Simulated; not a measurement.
# Co: the effect of functional

The system is Co.

```
Co
1.0
     2.45375    0.00000    0.00000
    -1.22687    2.12501    0.00000
     0.00000    0.00000    4.00837
Co
2
Direct
  0.33333 0.66667 0.74014
  0.66667 0.33333 0.25986
```

This isn't the form of Co at room conditions, which is hcp.

The cell isn't the ideal one: volume scaled by 0.96.

Alike in all runs:

```yaml
Program: an electronic-structure code
Task: single point
Potentials_or_basis: all-electron LAPW, scalar-relativistic
Cutoff: 339 eV (chosen from the basis error)
Basis_error_allowed: 0.001 eV/atom
k_mesh: 12 × 12 × 7
Occupations: fermi-dirac, width 0.05 eV
Spin: collinear spin, ferromagnetic start
Starting_moments: "[2.0, 2.0] μB"
```

```csv
functional,pressure (GPa),moment (μB),largest force (eV/Å)
LDA,?,?,?
PBEsol,-0.8,3.17,0.58
r2SCAN,6.3,3.56,0.30
```

**Question.** What does the run with functional LDA give?

**Answer.** Pressure -10.1 GPa; moment 3.06 μB; largest force 0.55 eV/Å.

Wall-clock times with 2 atoms in the input: PBEsol single point, 34 s; LDA single point, 39 s; r2SCAN single point, 83 s. They ran on 2 threads of Intel Xeon Platinum 8375C (Ice Lake). Each time covers all that its run computed. The hosts were shared, and the program was a development build.
